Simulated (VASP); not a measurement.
Write the native input for VASP 6.6.1 that does the following.

* Task: single point
* Functional: PBEsol
* Potentials or basis: VASP PAW PBE potentials, release 64 (Cs_sv, I)
* Cutoff: 520 eV
* k mesh: 6 × 6 × 6
* Occupations: gaussian, width 0.05 eV
* Spin: no spin polarisation
* Dipole correction: no
* Further INCAR settings: ALGO = Normal; EDIFF = 1e-06; NBANDS = 15

The structure of CsI lies in POSCAR:

```
CsI
1.0
    4.5667000000      0.0000000000      0.0000000000
    0.0000000000      4.5667000000      0.0000000000
    0.0000000000      0.0000000000      4.5667000000
Cs I
1 1
Direct
   -0.0328464756     -0.0328464756      0.0000000000
    0.5000000000      0.5000000000      0.5000000000
```

The cell isn't the ideal one: atom 1 (Cs) moved by (-0.150, -0.150) A along x and y.

These files were run (other wordings do the same):

INCAR

```
SYSTEM = CsI
PREC = Accurate
ENCUT = 520
EDIFF = 1E-6
ISMEAR = 0
SIGMA = 0.05
LREAL = .FALSE.
LASPH = .TRUE.
NELM = 100
ALGO = Normal
ISIF = 2
LWAVE = .FALSE.
LCHARG = .FALSE.
GGA = PS
NBANDS = 15
```

KPOINTS

```
Automatic mesh
0
G
  6 6 6
  0 0 0
```

Potentials or basis: VASP PAW PBE potentials, release 64 (Cs_sv, I).

The run is started by

```sh
$ cat potpaw_PBE.64/Cs_sv/POTCAR potpaw_PBE.64/I/POTCAR > POTCAR
$ mpirun -np 1 vasp_std > vasp.out
```

It gave:

| Item | Value |
| --- | --- |
| Pressure | -0.3 GPa |
| Largest force | 0.148 eV/Å |
| Band gap on the k mesh | 3.72 eV, indirect (least direct gap 3.80 eV) |

Caveat: the PAW data sets were made with another functional, which shifts forces and pressure a little; spin-orbit coupling is left out, which moves the levels of the heavy elements.

Run time: 31 s on 1 thread of AMD EPYC 9R45 96-Core Processor (Zen 5) (shared host), peak memory 0.22 GiB.
